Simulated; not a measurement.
# Where the states of CdS lie

```
Cd S
1.0
     0.00000    2.91000    2.91000
     2.91000    0.00000    2.91000
     2.91000    2.91000    0.00000
Cd S
1 1
Direct
  0.00000 0.00000 0.00000
  0.75000 0.75000 0.75000
```

The cell is COD entry 1011260, as deposited and not checked against the literature; nothing was relaxed. It is an old determination, and later ones may differ.

These are results of DFT, PBE, all-electron LAPW, scalar-relativistic, not measurements.

Sampling and basis: a Γ-centred 9×9×9 k mesh, Fermi–Dirac smearing of 0.03 eV, basis error target 0.5 meV/atom, no spin polarisation.

States per eV and cell, averaged over 0.4 eV, from -7.8 to 6.0 eV, with energies (bin centres) from the valence-band top; empty bins are left out. The partial columns, the largest 4 alone, are projections on Löwdin-orthogonalised atomic shells (those that the program's projection atoms carry: the occupied ones and, for some elements, an empty d or f shell; other empty shells have no column), summed over atoms of an element. Weights on diffuse s and p shells depend on that basis and aren't pure angular character.

```json
{"E (eV)": "-7.7", "total": "9.26", "Cd 4d": "8.61", "S 3p": "0.61", "Cd 5s": "0.03", "S 3s": "0.00"}
{"E (eV)": "-7.3", "total": "12.17", "Cd 4d": "11.90", "S 3p": "0.19", "Cd 5s": "0.05", "S 3s": "0.03"}
{"E (eV)": "-6.9", "total": "3.19", "Cd 4d": "2.84", "S 3p": "0.06", "Cd 5s": "0.06", "S 3s": "0.22"}
{"E (eV)": "-6.5", "total": "0.38", "Cd 4d": "0.33", "S 3p": "0.00", "Cd 5s": "0.00", "S 3s": "0.04"}
{"E (eV)": "-4.5", "total": "0.04", "Cd 4d": "0.00", "S 3p": "0.03", "Cd 5s": "0.01", "S 3s": "0.00"}
{"E (eV)": "-4.1", "total": "1.77", "Cd 4d": "0.05", "S 3p": "1.17", "Cd 5s": "0.51", "S 3s": "0.03"}
{"E (eV)": "-3.7", "total": "1.49", "Cd 4d": "0.08", "S 3p": "0.94", "Cd 5s": "0.40", "S 3s": "0.05"}
{"E (eV)": "-3.3", "total": "0.61", "Cd 4d": "0.05", "S 3p": "0.38", "Cd 5s": "0.13", "S 3s": "0.04"}
{"E (eV)": "-2.9", "total": "0.40", "Cd 4d": "0.03", "S 3p": "0.25", "Cd 5s": "0.08", "S 3s": "0.03"}
{"E (eV)": "-2.5", "total": "0.96", "Cd 4d": "0.06", "S 3p": "0.79", "Cd 5s": "0.05", "S 3s": "0.02"}
{"E (eV)": "-2.1", "total": "1.66", "Cd 4d": "0.09", "S 3p": "1.42", "Cd 5s": "0.06", "S 3s": "0.02"}
{"E (eV)": "-1.7", "total": "2.31", "Cd 4d": "0.12", "S 3p": "2.04", "Cd 5s": "0.04", "S 3s": "0.02"}
{"E (eV)": "-1.3", "total": "2.25", "Cd 4d": "0.13", "S 3p": "2.00", "Cd 5s": "0.03", "S 3s": "0.01"}
{"E (eV)": "-0.9", "total": "2.19", "Cd 4d": "0.14", "S 3p": "1.96", "Cd 5s": "0.01", "S 3s": "0.01"}
{"E (eV)": "-0.5", "total": "1.06", "Cd 4d": "0.08", "S 3p": "0.95", "Cd 5s": "0.00", "S 3s": "0.00"}
{"E (eV)": "-0.1", "total": "0.25", "Cd 4d": "0.02", "S 3p": "0.22", "Cd 5s": "0.00", "S 3s": "0.00"}
{"E (eV)": "1.5", "total": "0.01", "Cd 4d": "0.00", "S 3p": "0.00", "Cd 5s": "0.01", "S 3s": "0.00"}
{"E (eV)": "1.9", "total": "0.04", "Cd 4d": "0.00", "S 3p": "0.01", "Cd 5s": "0.02", "S 3s": "0.01"}
{"E (eV)": "2.3", "total": "0.08", "Cd 4d": "0.00", "S 3p": "0.02", "Cd 5s": "0.05", "S 3s": "0.01"}
{"E (eV)": "2.7", "total": "0.16", "Cd 4d": "0.00", "S 3p": "0.04", "Cd 5s": "0.09", "S 3s": "0.02"}
{"E (eV)": "3.1", "total": "0.39", "Cd 4d": "0.00", "S 3p": "0.09", "Cd 5s": "0.22", "S 3s": "0.04"}
{"E (eV)": "3.5", "total": "0.71", "Cd 4d": "0.00", "S 3p": "0.16", "Cd 5s": "0.37", "S 3s": "0.06"}
{"E (eV)": "3.9", "total": "1.20", "Cd 4d": "0.00", "S 3p": "0.21", "Cd 5s": "0.47", "S 3s": "0.06"}
{"E (eV)": "4.3", "total": "1.50", "Cd 4d": "0.00", "S 3p": "0.27", "Cd 5s": "0.54", "S 3s": "0.04"}
{"E (eV)": "4.7", "total": "1.19", "Cd 4d": "0.00", "S 3p": "0.25", "Cd 5s": "0.41", "S 3s": "0.02"}
{"E (eV)": "5.1", "total": "0.86", "Cd 4d": "0.00", "S 3p": "0.16", "Cd 5s": "0.22", "S 3s": "0.00"}
{"E (eV)": "5.5", "total": "1.37", "Cd 4d": "0.00", "S 3p": "0.17", "Cd 5s": "0.22", "S 3s": "0.00"}
{"E (eV)": "5.9", "total": "1.57", "Cd 4d": "0.00", "S 3p": "0.10", "Cd 5s": "0.08", "S 3s": "0.00"}
```

(1) Which of the resolved shells contributes most in the top eV of the valence band?

(2) Where is the centre of the filled Cd 4d states between -13 eV and the top of the filled states?

## Answers

(1) S 3p, with 90 % of all states there; Cd 4d follows with 7 %.

(2) -7.23 eV from the valence-band top.

Run time: the run behind this (2 atoms in its input) needed 21 s of wall time on one thread of Arm Neoverse V2, with a peak memory of 0.3 GiB. Command: `dft run input.yaml --threads 1 --pin off --max-ram 2048MiB --backend cpu --events-out ev --progress --plain --runs-dir out`. The host was shared, and the program was a development build.
